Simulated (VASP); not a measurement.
Crystal: Mg3Fe.

```
Fe Mg
1.0
     2.93339    0.00000    0.00000
     0.00000    4.66957    0.00000
     0.00000    0.00000    5.14882
Fe Mg
1 3
Cartesian
  0.0000 0.0000 0.8177
  0.0000 2.3348 4.4169
  1.4667 2.3348 1.6485
  1.4667 0.0000 3.4146
```

The cell comes from a database or a generator and needn't be the stable form of this composition.

```yaml
Program: VASP 6.6.1
Task: relaxation of cell and atoms
Functional: PBE
Potentials_or_basis: VASP PAW PBE potentials, release 64 (Fe, Mg)
Cutoff: 600 eV
k_mesh: 7 × 5 × 4
Occupations: fermi-dirac, width 0.05 eV
Spin: collinear spin, ferromagnetic start
Starting_moments: "[3.0, 0.0, 0.0, 0.0] μB"
Hubbard_terms: Fe d U = 2 eV
```

At the start: pressure 5.4 GPa; volume 17.63 Å³/atom.

Q: Where does the relaxation end?

A: Over 13 steps the energy falls by 32.6 meV/atom and the volume is 19.46 Å³/atom (+10.4 %); space group Pmm2 (No. 25, to 0.05 Å); moment 2.84 μB per cell.

Step by step:
| step | energy change (eV) | largest force (eV/Å) | pressure (GPa) | volume (Å³) |
| --- | --- | --- | --- | --- |
| 1 | 0.0000 | 0.3666 | 5.44 | 70.53 |
| 2 | -0.1243 | 0.1636 | 0.65 | 76.81 |
| 3 | -0.1277 | 0.1291 | -0.14 | 78.16 |
| 4 | -0.1276 | 0.1332 | -0.05 | 78.00 |
| 5 | -0.1291 | 0.0879 | -0.02 | 77.90 |
| 6 | -0.1297 | 0.0695 | 0.15 | 77.60 |
| 7 | -0.1302 | 0.0281 | 0.12 | 77.72 |
| 8 | -0.1303 | 0.0222 | -0.01 | 77.93 |
| 9 | -0.1303 | 0.0200 | -0.05 | 77.98 |
| 10 | -0.1303 | 0.0204 | -0.07 | 77.97 |
| 11 | -0.1303 | 0.0214 | -0.06 | 77.95 |
| 12 | -0.1304 | 0.0153 | -0.03 | 77.89 |
| 13 | -0.1304 | 0.0094 | 0.00 | 77.83 |

Final structure:
```cif
data_structure
_symmetry_space_group_name_H-M 'P 1'
_symmetry_Int_Tables_number 1
_cell_length_a 3.0144
_cell_length_b 4.8686
_cell_length_c 5.3033
_cell_angle_alpha 90.000
_cell_angle_beta 90.000
_cell_angle_gamma 90.000
_cell_volume 77.83
loop_
_atom_site_label
_atom_site_type_symbol
_atom_site_fract_x
_atom_site_fract_y
_atom_site_fract_z
_atom_site_occupancy
Fe1 Fe 0.00000 0.00000 0.16305 1
Mg1 Mg 0.00000 0.50000 0.84968 1
Mg2 Mg 0.50000 0.50000 0.32618 1
Mg3 Mg 0.50000 0.00000 0.66109 1
```

Caveat: the U is typed as a test and isn't derived for this compound.

Time and hardware: the PBE+U cell relaxation behind this (4 atoms in its input) took 9.2 min (wall time) on one MPI rank of Intel Xeon Platinum 8375C (Ice Lake). Launch command: `mpirun -np 1 vasp_std > vasp.out`. The host was shared, so the time is rough.
